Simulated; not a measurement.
## YSi2Rh2: do energies and stresses tell the same story?

Level of theory: DFT PBEsol, scalar-relativistic, plane waves, PAW.

Cutoff 420 eV; k points 12×12×12 on the computed 5-atom cell (Γ-centred); Gaussian smearing, width 0.10 eV; no spin polarisation.

Relaxed cell: I4/mmm, a = 4.012 Å, b = 4.012 Å, c = 9.921 Å, α = 90.00°, β = 90.00°, γ = 90.00°, 5 atoms in the primitive cell. Whether it is the stable form of this composition wasn't checked.

Energies at zero smearing and pressures from the stress tensor, at volumes with shape and atoms relaxed:
| V (Å³/atom) | E − E(first) (meV/atom) | P (GPa) |
| --- | --- | --- |
| 15.010 | 0.00 | 12.02 |
| 15.489 | -25.83 | 5.49 |
| 15.968 | -33.72 | 0.00 |
| 16.447 | -26.55 | -4.61 |
| 16.926 | -6.80 | -8.45 |

Question: Check P = −dE/dV between neighbouring volumes, and get the bulk modulus from the pressures alone.

Answer: With 1 eV/Å³ = 160.2 GPa:
```
middle V (Å³/atom)  −ΔE/ΔV (GPa) mean P (GPa)
            15.250         8.639         8.758
            15.729         2.638         2.746
            16.208        -2.398        -2.307
            16.687        -6.606        -6.531
```

The two differ by 0.12 GPa at most. The mean of two end pressures misses the average over a step by about ΔV² P″/12, up to 0.09 GPa here; with that taken off 0.03 GPa remains. The stress is the derivative of the free energy, not of the energy at zero smearing, and with free energies 0.01 GPa remains. Around V = 15.968 Å³/atom, the two neighbours give B = −V ΔP/ΔV = 15.968 × 10.11 / 0.958 = 168.4 GPa, against B0 = 167.3 GPa from the Birch–Murnaghan fit of the energies.

Wall time of the runs with 5 atoms in the input, where recorded: PBEsol fixed-volume relaxation (4 runs), 1.9 to 2.5 min each; PBEsol cell relaxation, 2.5 min; PBEsol single point, 2.7 min. They ran on one thread of Arm Neoverse V1. Launch command: `dft run input.yaml --threads 1 --pin off --max-ram 2560MiB --backend cpu --events-out ev --progress --plain --runs-dir out`. The times give a sense of scale, and aren't a controlled comparison. The hosts were shared, so the times are rough. The program was a development build.
